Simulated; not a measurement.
**Energy against total moment in YbGe$_{2}$Ru$_{2}$**

YbGe$_{2}$Ru$_{2}$ is taken as a measured crystal structure (space group I4/mmm), 5 atoms in the cell. Sizeable forces remain on the atoms, so the positions aren't those of the computed minimum. Source: COD entry 1538038; the sample's temperature and pressure aren't taken into account, and it need not be the stable phase.

```
CELL_PARAMETERS angstrom
-2.10150 2.10150 4.88150
2.10150 -2.10150 4.88150
2.10150 2.10150 -4.88150
ATOMIC_POSITIONS crystal
Ge 0.37500 0.37500 0.00000
Ge 0.62500 0.62500 0.00000
Ru 0.75000 0.25000 0.50000
Ru 0.25000 0.75000 0.50000
Yb 0.00000 0.00000 0.00000
```

Site labels below count the atoms in this order, from 1.

All numbers below come from an electronic-structure code, DFT, PBE+U, PAW, plane waves, scalar-relativistic.

| Item | Value |
| --- | --- |
| Hubbard term (Dudarev form) | U − J = 5.3 eV on Yb f, on Löwdin-orthonormalised all-electron atomic orbitals |
| Plane-wave cutoff | 420 eV |
| k-point mesh | 6×6×7 (Γ-centred) |
| Occupations | Fermi–Dirac smearing, 0.1 eV |
| Valence electrons | 84 |

The total moment includes the space between the atomic spheres.

Spin–orbit coupling is left out, so orbital moments of the f shell are missing. The cell's symmetry can hold the f shell in a filling that isn't the lowest. A static U favours moments and orbital order; the result depends on U and need not be the measured state. The U is a test value, not one fitted to this metal, and a U on a metal's d shells tends to overstate moments.

For a metal this mesh leaves errors of several meV/atom. The mesh has less symmetry than the lattice, which lowers the symmetry of the run.

Each run fixes N↑ − N↓ and starts with that moment spread in parallel over the Ru, Yb atoms; no search for lower states follows. F is the free energy per cell, and F(lowest) that of the lowest run, the runs with a free moment included. Each row is one local solution, which need not be the lowest state at that M. The run at M = 0 starts without moments and gives the spin-unpolarised solution; a state with cancelling moments wasn't tried, and may lie lower. The program warns that the SCF threshold is loose for stress, so pressures can be off by 0.1 GPa or more.

The run at M = 1.50 μB took 44 s on 2 threads of Intel(R) Xeon(R) Platinum 8488C, with other jobs on the host, peak memory 1 GiB.

| fixed M (μB/cell) | F − F(lowest) (meV/cell) | moments of Ru3 Ru4 Yb5 (μB) | pressure (GPa) |
| --- | --- | --- | --- |
| 0.00 | 0 | 0.00 0.00 0.00 | 7.1 |
| 0.38 | 16 | 0.12 0.12 0.03 | 7.1 |
| 0.75 | 65 | 0.24 0.24 0.06 | 7.2 |
| 1.12 | 147 | 0.35 0.35 0.10 | 7.4 |
| 1.50 | 275 | 0.46 0.46 0.14 | 7.7 |
| 1.88 | 447 | 0.56 0.56 0.18 | 8.1 |
| 2.25 | 656 | 0.66 0.66 0.22 | 8.6 |
| 2.62 | 909 | 0.77 0.77 0.26 | 9.2 |
| 3.00 | 1207 | 0.89 0.89 0.29 | 10.0 |

The lowest fixed-moment run is the one at M = 0.00 μB (0 meV). With the constraint released: “parallel moments scaled by 0.1, free total moment [Ru3 0.20, Ru4 0.20, Yb5 0.10 μB]” ends at 0.00 μB, 0 meV; “parallel moments, free total moment [Ru3 2.00, Ru4 2.00, Yb5 1.00 μB]” ends at 0.00 μB, 0 meV. The k-mesh has less symmetry than the lattice, and differences of a few meV aren't converged.
